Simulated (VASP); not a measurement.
Crystal: LaGe3Rh.

```
La Rh Ge
1.0
    -2.21609    2.21609    5.05065
     2.21609   -2.21609    5.05065
     2.21609    2.21609   -5.05065
La Rh Ge
1 1 3
Cartesian
  0.0000 0.0000 5.8455
  0.0000 0.0000 2.4130
  0.0000 0.0000 0.0038
  0.0000 2.2161 3.4539
  2.2161 0.0000 3.4539
```

The cell is a database's computed one.

```yaml
Program: VASP 6.6.1
Task: relaxation of cell and atoms
Functional: PBEsol
Potentials_or_basis: VASP PAW PBE potentials, release 64 (La, Rh_pv, Ge_d)
Cutoff: 600 eV
k_mesh: 7 × 7 × 7
Occupations: fermi-dirac, width 0.05 eV
Spin: no spin polarisation
```

At the start: pressure -2.5 GPa; volume 19.84 Å³/atom.

Task: Where does the relaxation end?

Result: Over 9 steps the energy falls by 3.6 meV/atom and the volume is 19.38 Å³/atom (-2.3 %); space group I4mm (No. 107, to 0.05 Å).

The path:
| step | energy change (eV) | largest force (eV/Å) | pressure (GPa) | volume (Å³) |
| --- | --- | --- | --- | --- |
| 1 | 0.0000 | 0.0639 | -2.50 | 99.22 |
| 2 | 0.0016 | 0.1667 | 2.63 | 94.84 |
| 3 | -0.0173 | 0.0495 | -0.05 | 97.08 |
| 4 | -0.0174 | 0.0502 | 0.02 | 97.04 |
| 5 | -0.0176 | 0.0365 | 0.01 | 97.01 |
| 6 | -0.0177 | 0.0301 | 0.01 | 96.98 |
| 7 | -0.0178 | 0.0163 | -0.07 | 96.99 |
| 8 | -0.0178 | 0.0150 | -0.05 | 96.99 |
| 9 | -0.0178 | 0.0087 | 0.03 | 96.90 |

Final structure:
```xyz
5
Lattice="-2.1998 2.1998 5.0058 2.1998 -2.1998 5.0058 2.1998 2.1998 -5.0058" Properties=species:S:1:pos:R:3 pbc="T T T"
La    0.0000    0.0000    5.7997
Rh    0.0000    0.0000    2.3869
Ge    0.0000    0.0000   10.0099
Ge    0.0000    2.1998    3.4251
Ge    2.1998    0.0000    3.4251
```

Caveat: the PAW data sets were made with another functional, which shifts forces and pressure a little.

The PBEsol cell relaxation behind this (5 atoms in its input) took 14 min on one MPI rank of Intel Xeon 6975P-C (Granite Rapids). The command was `mpirun -np 1 vasp_std > vasp.out`. The host was shared, so the time is rough.
